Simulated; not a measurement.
A table of calculated ¹⁷O parameters

The numbers come from a DFT calculation (PBE, plane waves and PAW, scalar-relativistic, 420 eV cutoff). Q = -25.58 mb (Pyykkö 2018), I = 5/2. The cells come from the COD, with the atoms relaxed (PBE, cell held). Calculated pressures reach 5 GPa in size in them. Spin–orbit coupling is left out, which moves gradients at and beside heavy atoms (Ba, Ta) by some per cent and at some sites by far more. At most two sites a crystal are listed; metals, magnetic cells and gradients under 0.03 × 10²¹ V/m² (0.12 where the gap is under 1 eV) that symmetry doesn't force to zero are left out, and those under about 0.1 are uncertain even in sign.

```csv
crystal,space group,first shell of O,C_Q (MHz),η
BaTiO3,Pm-3m,"2 Ti at 2.00 Å, angle 180°; also 4 Ba at 2.83 Å",?,?
SiO2,P4_12_12,"2 Si at 1.62–1.63 Å, angle 143°",-5.85,0.19
TaNO,P2_1/c,3 Ta at 2.02–2.16 Å,?,?
TiO2,I4_1/amd,3 Ti at 1.93–1.99 Å,-1.15,0.50
ZrO2,P2_1/c,3 Zr at 2.05–2.17 Å,-0.656,0.83
Cu2O,Pn-3m,4 Cu at 1.85 Å,0,–
ZrO2,P2_1/c,4 Zr at 2.15–2.25 Å,-0.685,0.81
```

**Question.** Estimate the withheld values.

**Answer.** BaTiO3 (2 Ti at 2.00 Å, angle 180°; also 4 Ba at 2.83 Å): C_Q = -1.61 MHz, η = 0.00; TaNO (3 Ta at 2.02–2.16 Å): C_Q = 1.82 MHz, η = 0.87.

By the number of first neighbours, |C_Q| spans 1.6 to 5.8 MHz with 2, 0.66 to 1.8 MHz with 3, 0 to 0.69 MHz with 4.

Timing: 6 timed runs behind this (inputs of 5 to 12 atoms) took 4.5 to 47 s of wall time each (median 31 s), on 1 to 4 threads of various Arm Neoverse and Intel Xeon processors. Launch command of the longest: `dft run input.yaml --threads 4 --pin off --max-ram 8192MiB --backend cpu --events-out ev --progress --plain --runs-dir out`. The hosts were shared, and the program was a development build.
